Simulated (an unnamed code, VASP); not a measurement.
Given: the input of a run of the unnamed code on GaSb.

Contents of input.yaml:

```yaml
crystal:
  lattice:
    - [-0.015295, 3.059, 3.059]
    - [3.059, -0.015295, 3.059]
    - [3.043705, 3.043705, 0.0]
  atoms:
    - { symbol: Sb, position: [0.75, 0.75, 0.75] }
    - { symbol: Ga, position: [0.0, 0.0, 0.0] }
hamiltonian:
  xc: pbe
  pseudopotentials: { kind: paw }
kpoints:
  mp_grid: { grid: [8, 8, 8] }
scf:
  occupations: { method: fermi_dirac, width: 0.05 }
output:
  forces: true
  stress: true
  eigenvalues: true
```

Potentials or basis: unnamed-code PAW.

The run is started by

```console
$ dft run input.yaml --threads 2 --pin off --max-ram 5632MiB --backend cpu --events-out ev --progress --plain --runs-dir out
```

Set up the same calculation for VASP 6.6.1. Potentials there: VASP PAW PBE potentials, release 64 (Sb, Ga_d).

As run (the cutoff follows the program's own potentials):

File INCAR:

```
  PREC = Accurate
  ENCUT = 520
  EDIFF = 1E-6
  ISMEAR = -1
  SIGMA = 0.05
  LREAL = False
  LASPH = True
  NELM = 100
  ALGO = Normal
  ISIF = 2
  LWAVE = False
  LCHARG = False
  GGA = PE
  NBANDS = 16
```

KPOINTS

```
Automatic mesh
0
Gamma
  8 8 8
```

POSCAR

```
GaSb
1.0
   -0.0152950000      3.0590000000      3.0590000000
    3.0590000000     -0.0152950000      3.0590000000
    3.0437050000      3.0437050000      0.0000000000
Sb Ga
1 1
Direct
    0.7500000000      0.7500000000      0.7500000000
    0.0000000000      0.0000000000      0.0000000000
```

Potentials or basis: VASP PAW PBE potentials, release 64 (Sb, Ga_d).

Launch:

```sh
$ cat potpaw_PBE.64/Sb/POTCAR potpaw_PBE.64/Ga_d/POTCAR > POTCAR
$ mpirun -np 1 vasp_std > vasp.out
```

Both were run:

|  | VASP | unnamed code | unnamed code less VASP |
| --- | --- | --- | --- |
| gap on the k mesh at the Fermi level (eV) | none | none | - |
| pressure (GPa) | 2.4 | 2.3 | -0.07 |
| largest component of the traceless stress (GPa) | 0.58 | 0.58 | -0.001 |
| rms of the force components (eV/Å) | 0.045 | 0.044 | -0.0007 |

Atom by atom the forces differ by 0.001 eV/Å (rms over components). A gap of «none» marks a metal or a gap that the smearing closes. With one functional, cell and mesh, what is left measures potentials, basis and numerics. The two sets of potentials don't hold the same shells in valence.

The runs have no spin-orbit coupling, so splittings on Sb are missing.

How long it took:

- unnamed code: 3.3 s of wall time on 2 threads of an Arm Neoverse V2, started by `dft run input.yaml --threads 2 --pin off --max-ram 5632MiB --backend cpu --events-out ev --progress --plain --runs-dir out`.

Each time is that of a single run on a shared host, so it is rough. A run may also have computed things that aren't shown. The unnamed code was a development build.
